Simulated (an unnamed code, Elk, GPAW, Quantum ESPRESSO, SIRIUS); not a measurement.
**Equation of state of TaRu under PBEsol**

```yaml
crystal:
  lattice:
    - [3.18700, 0.00000, 0.00000]
    - [0.00000, 3.18700, 0.00000]
    - [0.00000, 0.00000, 3.18700]
  atoms:
    - { symbol: Ta, position: [0.50000, 0.50000, 0.50000] }
    - { symbol: Ru, position: [0.00000, 0.00000, 0.00000] }
```

The cell was scaled at fixed shape and fractions and run with SIRIUS, all-electron FP-LAPW, apw+lo standard; PBEsol, k mesh 8 × 8 × 8 on the cell of 2 atoms, fermi-dirac occupations of 0.05 eV, no spin polarisation, no spin-orbit coupling. Energies are those that the program minimises, any entropy of the smearing included. For a metal such a mesh isn't converged to the digits shown.

```tsv
V (Å³/atom)	energy over the lowest row (meV/atom)
15.2140	4.56
15.5377	0.00
15.8614	6.82
16.1851	?
16.5088	50.11
16.8325	83.93
17.1562	125.39
```

Q: Fit the third-order Birch-Murnaghan form, give V0, B0 and B′, and predict the energy left open.

A: With y = (V0/V)^(2/3), E = E0 + (9 V0 B0/16) [(y - 1)³ B′ + (y - 1)² (6 - 4y)]. Least squares through the rows shown give V0 = 15.4989 Å³/atom, E0 = -0.09 meV, B0 = 274.4 GPa (1 eV/Å³ = 160.218 GPa) and B′ = 4.63, with a largest miss of 0.14 meV, so B0 and B′ are loose. At V = 16.1851 the form with these constants gives 23.89 meV; the run gave 23.83 meV an atom. Other set-ups at this level, from all their volumes (Å³/atom, GPa): Elk, all-electron APW+lo, large basis: V0 15.505, B0 271.5; GPAW, PAW data sets generated for this functional: V0 15.515, B0 270.2; the unnamed code, all-electron LAPW, scalar-relativistic: V0 15.505, B0 271; Quantum ESPRESSO, GBRV 1.5 PBEsol: V0 15.486, B0 272.9.

Wall times with 2 atoms in the input: PBEsol equation of state in the unnamed code, 2.9 min on one thread, on Arm Neoverse V1 or Arm Neoverse V2. The hosts were shared, and the unnamed code was a development build. Quantum ESPRESSO was version 7.5.
